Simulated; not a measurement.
**SnP (Fm-3m): electronic heat capacity and spin susceptibility from the density of states**

Level of theory: DFT r2SCAN, scalar-relativistic, plane waves, PAW.

Plane waves to 500 eV, a k mesh through Γ of 14×14×14 on the computed 2-atom cell and Gaussian smearing (0.10 eV); no spin polarisation.

Relaxed cell: Fm-3m, a = 5.551 Å, b = 5.551 Å, c = 5.551 Å, α = 90.00°, β = 90.00°, γ = 90.00°, 2 atoms in the primitive cell. Whether it is the stable form of this composition wasn't checked.

The density of states at the Fermi level is 0.630 states/eV in the cell of 2 atoms (1 formula unit; both spins, tetrahedra on a 21×21×21 mesh).

What Sommerfeld coefficient and Pauli susceptibility does this give?

Per formula unit N(E_F) = 0.630 states/eV. γ = (π²/3) k_B² N(E_F) N_A = 2.357 mJ/(mol K²) per state/eV, so γ = 1.5 mJ/(mol K²), a mole of formula units. χ_P = μ_B² N(E_F) N_A = 3.23×10⁻⁵ emu/mol per state/eV gives 2.0×10⁻⁵ emu/mol. This is the bare band result: a measured γ of the same phase is as a rule larger by a factor 1 + λ from phonons and spin fluctuations, the spin part of χ is larger by the Stoner factor, and a measured χ also holds orbital and core terms. N(E_F) at one energy is sensitive to the mesh where the density of states has sharp peaks.

Run time: the r2SCAN single point behind this (2 atoms in its input) needed 25 s on one thread (processor not recorded). The program was a development build.
